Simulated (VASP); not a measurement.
Wanted: the native input for a VASP 6.6.1 run.

```
Task                   : single point
Functional             : RPBE
Potentials or basis    : VASP PAW PBE potentials, release 64 (Ag, O)
Cutoff                 : 520 eV
k mesh                 : 9 × 9 × 5
Occupations            : gaussian, width 0.1 eV
Spin                   : no spin polarisation
Further INCAR settings : ALGO = Normal; EDIFF = 1e-06; NBANDS = 25
```

The structure of AgO lies in POSCAR:

```
AgO
3.4038
    0.859627475175     -0.510899582819      0.000000000000
    0.859627475175      0.510899582819      0.000000000000
   -0.485451074769      0.000000000000      1.539654105529
Ag O
2 2
Direct
    0.5000000000      0.0000000000      0.5000000000
    0.0000000000      0.5000000000      0.0000000000
    0.0840000000      0.9160000000      0.7500000000
    0.9160000000      0.0840000000      0.2500000000
```

The input as run:

INCAR

```
PREC = Accurate ; ENCUT = 520
EDIFF = 1E-6 ; ISMEAR = 0
SIGMA = 0.1 ; LREAL = F
LASPH = T ; NELM = 80
ALGO = Normal ; ISIF = 2
LWAVE = F ; LCHARG = F
GGA = RP ; NBANDS = 25
```

KPOINTS

```
Automatic mesh
0
Gamma
  9 9 5
```

Potentials or basis: VASP PAW PBE potentials, release 64 (Ag, O).

Run with:

```sh
$ cat potpaw_PBE.64/Ag/POTCAR potpaw_PBE.64/O/POTCAR > POTCAR
$ mpirun -np 1 vasp_std > vasp.out
```

Results of the run:

```json
{"Pressure": "9.1 GPa", "Largest force": "0.822 eV/Å", "Band gap on the k mesh": "none (metal or under the smearing width)"}
```

Caveat: the PAW data sets were made with another functional, which shifts forces and pressure a little.

It took 110 s on 1 thread of Intel(R) Xeon(R) Platinum 8259CL CPU @ 2.50GHz (Skylake/Cascade Lake) (shared host), peak memory 0.26 GiB.
